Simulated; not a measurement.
Input and command of a calculation (plane waves; scalar-relativistic PAW potentials unless the input names others):

```yaml
crystal:
  lattice:
    - [5.1053779174, 0.0, 0.0]
    - [-2.5526889587, 4.4213869724, 0.0]
    - [0.0, 0.0, 5.5850468291]
  atoms:
    - { symbol: Si, position: [0.0014692684, 0.5014357219, 0.3333333333] }
    - { symbol: Si, position: [0.4998537518, 0.498469353, 0.6666666667] }
    - { symbol: Si, position: [0.4985028995, 8.48697e-05, 0.0] }
    - { symbol: O, position: [0.5793866464, 0.7876255085, 0.8357348302] }
    - { symbol: O, position: [0.7963889578, 0.5836963878, 0.5052735046] }
    - { symbol: O, position: [0.7922983753, 0.2126475231, 0.1637946589] }
    - { symbol: O, position: [0.4114654591, 0.2036649149, 0.8309318365] }
    - { symbol: O, position: [0.2124283641, 0.4157752005, 0.4947264954] }
    - { symbol: O, position: [0.2083377817, 0.7966081167, 0.1695386744] }
basis:
  ecutwfc: 420
  ecutrho_ratio: 2
kpoints:
  mp_grid: { grid: [6, 6, 4] }
hamiltonian:
  xc: pbe
scf:
  occupations: { method: gaussian, width: 0.05 }
  max_iter: 100
output:
  forces: true
  eigenvalues: true
  stress: true
```

```bash
dft run input.yaml --threads 2 --pin off --max-ram 5120MiB --backend cpu --events-out ev --progress --plain --runs-dir out
```

Abridged log:
```
Basis set: ecut = 420 eV, 2485 PW (Γ), exchange–correlation on 60×60×64 points (8 copies of the dense FFT grid, shifted against one another)
Bands: 33, of which v1, the nominal top of the filled ones, is band 24 counted from 1 (23 counted from 0)
Symmetry: 1 space group operations
k-points: 76 of 144 (time reversal used)
SCF iter   1: F=—  HF=-5322.245639 eV  |F-HF|=—  |Δ(HF+E_count)|=         —  Δρ=1.56e-3  dr2=2.05e-3  ethr=1.77e-3  ⟨swp⟩=6.5  Hψ=13732  notcnv=0  defer=53
SCF iter   2: F=—  HF=-5322.246724 eV  |F-HF|=—  |Δ(HF+E_count)|=   1.08e-3  Δρ=5.69e-4  dr2=1.92e-4  ethr=4.27e-6  ⟨swp⟩=2.2  Hψ=4944  notcnv=0  defer=94
SCF iter   3: F=—  HF=-5322.246902 eV  |F-HF|=—  |Δ(HF+E_count)|=   1.78e-4  Δρ=2.24e-4  dr2=4.70e-5  ethr=3.99e-7  ⟨swp⟩=2.8  Hψ=4508  notcnv=0  defer=40
automatic band count: iteration 3 solves 32 bands in place of 33: the levels show a gap, and the empty bands left out lie too high to hold charge; the band table lists the bands solved (type scf.n_extra_bands for more)
SCF iter   4: F=—  HF=-5322.246746 eV  |F-HF|=—  |Δ(HF+E_count)|=   1.56e-4  Δρ=4.49e-5  dr2=2.12e-6  ethr=9.79e-8  ⟨swp⟩=2.0  Hψ=3763  notcnv=0  defer=40
SCF iter   5: F=—  HF=-5322.246747 eV  |F-HF|=—  |Δ(HF+E_count)|=   1.55e-6  Δρ=1.12e-5  dr2=1.94e-7  ethr=4.43e-9  ⟨swp⟩=3.0  Hψ=4457  notcnv=0  defer=40
SCF iter   6: F=-5322.246748 eV  HF=-5322.246748 eV  |F-HF|=4.79e-8  |Δ(HF+E_count)|=   1.25e-7  Δρ=8.82e-6  dr2=7.52e-8  ethr=2.08e-10  ⟨swp⟩=9.9  Hψ=11941  notcnv=0
SCF 1 converged in 6 iterations: F = -5322.246748 eV  dr2 = 7.52e-8
SCF converged after 6 iterations
Free energy (F): -5322.246748 eV
Harris-Foulkes:  -5322.246748 eV  (|F-HF|=4.79e-8)
Internal energy: -5322.246748 eV  (E = F + TS)
E sigma→0 (E₀):  -5322.246748 eV
Fermi energy:    4.410445 eV
--- Forces (eV/Å), atoms counted from 1 ---
  atom   1  Si    -0.00294212    -0.00442020     0.00464165
  atom   2  Si    -0.00248842     0.00468021    -0.00523265
  atom   3  Si     0.00501116    -0.00028205     0.00059094
  atom   4  O     -0.01116013    -0.00287605    -0.00449433
  atom   5  O     -0.00664394    -0.02137534    -0.00890962
  atom   6  O     -0.01217761     0.00276376     0.00535470
  atom   7  O      0.01934192     0.01416882     0.00303312
  atom   8  O     -0.00659404     0.02214578     0.00871922
  atom   9  O      0.01919825    -0.01472849    -0.00371531
--- Stress (GPa, compression-positive) ---
        0.701590      -0.001445       0.025426
       -0.001445       0.729538      -0.493442
        0.025426      -0.493442       0.671014
  P = ⅓ Tr σ = 0.7007 GPa (7.007 kbar)
```

Task: Find the fault.

Result: The fault is a density cutoff too low for products of the waves, which reach up to 4 times the waves' cutoff (basis.ecutrho_ratio: not typed → 2, the first being the value of the sound run). Setting it back cures it. The log, from which this was withheld above, says: «Warning: basis.ecutrho_ratio = 2 (ecutrho = 840 eV) is below the records' recommended 1680 eV» «settings of this run that can trade accuracy for cost: basis.ecutrho_ratio < 4. Do not mix this run's numbers with those of runs without the same settings; the input reference describes each key» The run converged all the same, with an energy at zero smearing 6.17 meV/atom below the reference's, pressure 0.70 GPa, largest force 0.025 eV/Å, gap on the mesh 5.54 eV, so convergence alone doesn't show that an input is right. A reference run from the same start on usual settings converged with pressure -0.06 GPa, largest force 0.017 eV/Å, gap on the mesh 5.55 eV.

It took 12 s on 2 threads of Arm Neoverse V2 (shared host), peak memory 0.45 GiB.